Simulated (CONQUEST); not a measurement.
Os under changes of volume

One of the cells (15.010 Å³/atom); the others are scaled copies at fixed shape and fractional positions:

```xyz
2
Lattice="2.7689 0.0000 0.0000 0.0000 2.7689 0.0000 0.0000 0.0000 3.9158" Properties=species:S:1:pos:R:3 pbc="T T T"
Os    0.0000    0.0000    0.0000
Os    1.3844    1.3844    1.9579
```

This isn't the form of Os at room conditions, which is hcp.

| Item | Value |
| --- | --- |
| Program | CONQUEST 1.3 |
| Functional | PBE |
| Potentials or basis | PseudoDojo NC PBE, DZP, grid of 32 × 32 × 40 points |
| k mesh | 8 × 8 × 6 |
| Occupations | fermi-dirac, width 0.05 eV |
| Spin | no spin polarisation |

```csv
volume (Å³/atom),energy over the lowest point (meV/atom),pressure (GPa)
13.833,?,?
14.127,8.08,11.0
14.716,0.00,-5.7
15.010,16.41,-12.2
15.305,45.11,-18.6
15.599,84.42,-23.8
```

Task: What does the run at 13.833 Å³/atom give?

Result: Energy over the lowest point 37.22 meV/atom; pressure 21.0 GPa.

Worked out: A Birch-Murnaghan fit of order 3 (a polynomial in V^(-2/3)) to the other rows has its minimum at 14.50 Å³/atom with B0 = V·E''(V) = 382 GPa and B' = 3.9. It gives 35.59 meV/atom at 13.833 Å³/atom, against the run's 37.22, and -dE/dV = 19.7 GPa, against 21.0.

Energies are extrapolated to zero smearing.

Caveats: the basis of atomic orbitals isn't converged, which shifts pressures, moduli and gaps; the run breaks the cell's symmetry a little (some runs).

Time and hardware: 6 timed runs behind this (PBE equation of state) took 95 s to 2 min of wall time each (median 98 s), on one thread of Intel Xeon Platinum 8259CL (Skylake/Cascade Lake). Launch command: `Conquest`. The hosts were shared with other jobs, which can slow a run.
